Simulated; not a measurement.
Harmonic thermodynamics of Sc$_{2}$Al

These are results of an electronic-structure code, DFT PBE, scalar-relativistic, plane waves, PAW, not measurements. Settings: 420 eV plane-wave cutoff, Γ-centred 12×12×6 mesh, Fermi-Dirac smearing of 0.15 eV. No spin polarisation. Phonons by linear response, acoustic sum rule imposed.

Relaxed structure:
```xyz
6
Lattice="4.8992 0.0000 0.0000 -2.4496 4.2429 0.0000 0.0000 0.0000 6.1716" Properties=species:S:1:pos:R:3 pbc="T T T"
Sc    0.0000    0.0000    0.0000
Sc    0.0000    0.0000    3.0858
Sc    0.0000    2.8286    4.6287
Sc    2.4496    1.4143    1.5429
Al    0.0000    2.8286    1.5429
Al    2.4496    1.4143    4.6287
```

It was relaxed at this level from a Materials Project cell. In a metal, frequencies and elastic constants depend on the k mesh and the smearing, soft modes and shear constants most. The q mesh is coarse, so values between its points are rough.

Force constants from linear response on a 2×2×1 q mesh, interpolated to a fine mesh.

Phonon density of states, in bins of 5 cm⁻¹:
```json
{"bin centre (cm⁻¹)": "2.5", "share of modes (%)": "0.0"}
{"bin centre (cm⁻¹)": "7.5", "share of modes (%)": "0.0"}
{"bin centre (cm⁻¹)": "12.5", "share of modes (%)": "0.0"}
{"bin centre (cm⁻¹)": "17.5", "share of modes (%)": "0.0"}
{"bin centre (cm⁻¹)": "22.5", "share of modes (%)": "0.0"}
{"bin centre (cm⁻¹)": "27.5", "share of modes (%)": "0.0"}
{"bin centre (cm⁻¹)": "32.5", "share of modes (%)": "0.1"}
{"bin centre (cm⁻¹)": "37.5", "share of modes (%)": "0.1"}
{"bin centre (cm⁻¹)": "42.5", "share of modes (%)": "0.1"}
{"bin centre (cm⁻¹)": "47.5", "share of modes (%)": "0.2"}
{"bin centre (cm⁻¹)": "52.5", "share of modes (%)": "0.3"}
{"bin centre (cm⁻¹)": "57.5", "share of modes (%)": "0.4"}
{"bin centre (cm⁻¹)": "62.5", "share of modes (%)": "0.6"}
{"bin centre (cm⁻¹)": "67.5", "share of modes (%)": "0.9"}
{"bin centre (cm⁻¹)": "72.5", "share of modes (%)": "1.0"}
{"bin centre (cm⁻¹)": "77.5", "share of modes (%)": "1.0"}
{"bin centre (cm⁻¹)": "82.5", "share of modes (%)": "1.3"}
{"bin centre (cm⁻¹)": "87.5", "share of modes (%)": "1.7"}
{"bin centre (cm⁻¹)": "92.5", "share of modes (%)": "2.5"}
{"bin centre (cm⁻¹)": "97.5", "share of modes (%)": "2.4"}
{"bin centre (cm⁻¹)": "102.5", "share of modes (%)": "2.1"}
{"bin centre (cm⁻¹)": "107.5", "share of modes (%)": "2.0"}
{"bin centre (cm⁻¹)": "112.5", "share of modes (%)": "1.6"}
{"bin centre (cm⁻¹)": "117.5", "share of modes (%)": "2.1"}
{"bin centre (cm⁻¹)": "122.5", "share of modes (%)": "1.7"}
{"bin centre (cm⁻¹)": "127.5", "share of modes (%)": "1.3"}
{"bin centre (cm⁻¹)": "132.5", "share of modes (%)": "1.6"}
{"bin centre (cm⁻¹)": "137.5", "share of modes (%)": "1.9"}
{"bin centre (cm⁻¹)": "142.5", "share of modes (%)": "2.8"}
{"bin centre (cm⁻¹)": "147.5", "share of modes (%)": "3.5"}
{"bin centre (cm⁻¹)": "152.5", "share of modes (%)": "2.9"}
{"bin centre (cm⁻¹)": "157.5", "share of modes (%)": "2.4"}
{"bin centre (cm⁻¹)": "162.5", "share of modes (%)": "3.2"}
{"bin centre (cm⁻¹)": "167.5", "share of modes (%)": "2.3"}
{"bin centre (cm⁻¹)": "172.5", "share of modes (%)": "2.2"}
{"bin centre (cm⁻¹)": "177.5", "share of modes (%)": "2.7"}
{"bin centre (cm⁻¹)": "182.5", "share of modes (%)": "2.9"}
{"bin centre (cm⁻¹)": "187.5", "share of modes (%)": "3.4"}
{"bin centre (cm⁻¹)": "192.5", "share of modes (%)": "3.3"}
{"bin centre (cm⁻¹)": "197.5", "share of modes (%)": "2.9"}
{"bin centre (cm⁻¹)": "202.5", "share of modes (%)": "1.9"}
{"bin centre (cm⁻¹)": "207.5", "share of modes (%)": "2.7"}
{"bin centre (cm⁻¹)": "212.5", "share of modes (%)": "3.0"}
{"bin centre (cm⁻¹)": "217.5", "share of modes (%)": "4.1"}
{"bin centre (cm⁻¹)": "222.5", "share of modes (%)": "1.2"}
{"bin centre (cm⁻¹)": "227.5", "share of modes (%)": "1.4"}
{"bin centre (cm⁻¹)": "232.5", "share of modes (%)": "1.8"}
{"bin centre (cm⁻¹)": "237.5", "share of modes (%)": "0.6"}
{"bin centre (cm⁻¹)": "242.5", "share of modes (%)": "0.1"}
{"bin centre (cm⁻¹)": "247.5", "share of modes (%)": "0.0"}
{"bin centre (cm⁻¹)": "252.5", "share of modes (%)": "0.3"}
{"bin centre (cm⁻¹)": "257.5", "share of modes (%)": "0.8"}
{"bin centre (cm⁻¹)": "262.5", "share of modes (%)": "1.3"}
{"bin centre (cm⁻¹)": "267.5", "share of modes (%)": "1.8"}
{"bin centre (cm⁻¹)": "272.5", "share of modes (%)": "1.8"}
{"bin centre (cm⁻¹)": "277.5", "share of modes (%)": "1.5"}
{"bin centre (cm⁻¹)": "282.5", "share of modes (%)": "1.4"}
{"bin centre (cm⁻¹)": "287.5", "share of modes (%)": "1.4"}
{"bin centre (cm⁻¹)": "292.5", "share of modes (%)": "2.7"}
{"bin centre (cm⁻¹)": "297.5", "share of modes (%)": "7.2"}
{"bin centre (cm⁻¹)": "302.5", "share of modes (%)": "1.9"}
{"bin centre (cm⁻¹)": "307.5", "share of modes (%)": "0.1"}
```

Question: How much zero-point energy does an atom carry?

Answer: 34.5 meV.

Question: How large are the vibrational entropy and heat capacity at 300 K?

Answer: S = 3.70 k_B and C_V = 2.79 k_B per atom, 93 % of the Dulong–Petit value.

Question: Tabulate them against temperature.

Answer:
| T (K) | F_vib (meV/atom) | S (k_B/atom) | C_V (k_B/atom) |
| --- | --- | --- | --- |
| 100 | 31.3 | 1.08 | 1.74 |
| 200 | 15.1 | 2.61 | 2.56 |
| 300 | -12.3 | 3.70 | 2.79 |
| 400 | -47.8 | 4.51 | 2.88 |
| 500 | -89.6 | 5.16 | 2.92 |
| 600 | -136.4 | 5.69 | 2.94 |
| 700 | -187.5 | 6.15 | 2.96 |
| 800 | -242.2 | 6.54 | 2.97 |
| 900 | -300.1 | 6.89 | 2.98 |
| 1000 | -360.9 | 7.21 | 2.98 |

The PBE phonon run behind this took 37 min of wall time on one thread of Intel Xeon Platinum 8488C (Sapphire Rapids), with a peak memory of 2.1 GiB. Command: `dft run input.yaml --threads 1 --pin off --max-ram 2560MiB --backend cpu --events-out ev --progress --plain --runs-dir out`. The host was shared with other jobs. The program was a development build.
